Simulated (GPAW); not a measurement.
LiH: relaxation of cell and atoms with PBEsol

LiH:

```xyz
2
Lattice="0.0000 2.0368 2.0368 2.0368 0.0000 2.0368 2.0368 2.0368 0.0000" Properties=species:S:1:pos:R:3 pbc="T T T"
Li    0.0000    0.0000    0.0000
H     2.0368    2.0368    2.0368
```

```json
{
  "Program": "GPAW 26.7.0",
  "Task": "relaxation of cell and atoms",
  "Functional": "PBEsol",
  "Potentials or basis": "PAW data sets generated in the run's folder for this functional",
  "Cutoff": "800 eV",
  "Basis": "pw",
  "k mesh": "11 × 11 × 11",
  "Occupations": "fermi-dirac, width 0.05 eV",
  "Spin": "no spin polarisation",
  "Target pressure": "2 GPa",
  "Maxiter": "150",
  "Optimizer": "BFGS",
  "Fmax": "0.02 eV/Å",
  "Max steps": "60",
  "Convergence": "density=1e-05 forces=0.0001"
}
```

- Relaxed volume: 7.47 Å³/atom
- Relaxed cell: a = 2.765 Å, b = 2.765 Å, c = 2.765 Å, α = 60.00°, β = 60.00°, γ = 60.00°
- Space group after relaxing (to 0.05 Å): Fm-3m (No. 225)
- Energy change on relaxing (the enthalpy is what falls): -0.5 meV/atom
- Ionic steps: 3
- Pressure after relaxing: 2.4 GPa
- Band gap on the k mesh: 2.89 eV, direct

The path:
```csv
step,energy change (eV),largest force (eV/Å),pressure (GPa),volume (Å³)
1,0.0000,0.0000,-2.16,16.90
2,-0.0010,0.0000,-2.02,16.82
3,-0.0010,0.0000,2.36,14.95
```

Final structure:
```
Li H
1.0
     0.00000    1.95513    1.95513
     1.95513    0.00000    1.95513
     1.95513    1.95513    0.00000
Li H
1 1
Cartesian
  0.0000 0.0000 0.0000
  1.9551 1.9551 1.9551
```

Levels at points of the mesh, in eV from the valence-band top:
| k point | band 1 | band 2 | band 3 | band 4 |
| --- | --- | --- | --- | --- |
| (0.00, 0.00, 0.00) | -5.79 | 17.13 | 18.61 | 18.61 |

Wall time 16 s on 1 thread of Arm Neoverse V2, with other jobs on the host, peak memory 0.16 GiB.

Caveat: the data sets keep Ga 3d, Li 1s and Be 1s frozen, and some such compounds lay over 1.5 % in volume off other programs; the real-space grid changes only in steps as the cell moves; an odd mesh through Γ misses points on the zone boundary, where band edges often lie. Expect the measured gap to be larger: semilocal functionals such as PBEsol lack the derivative discontinuity.
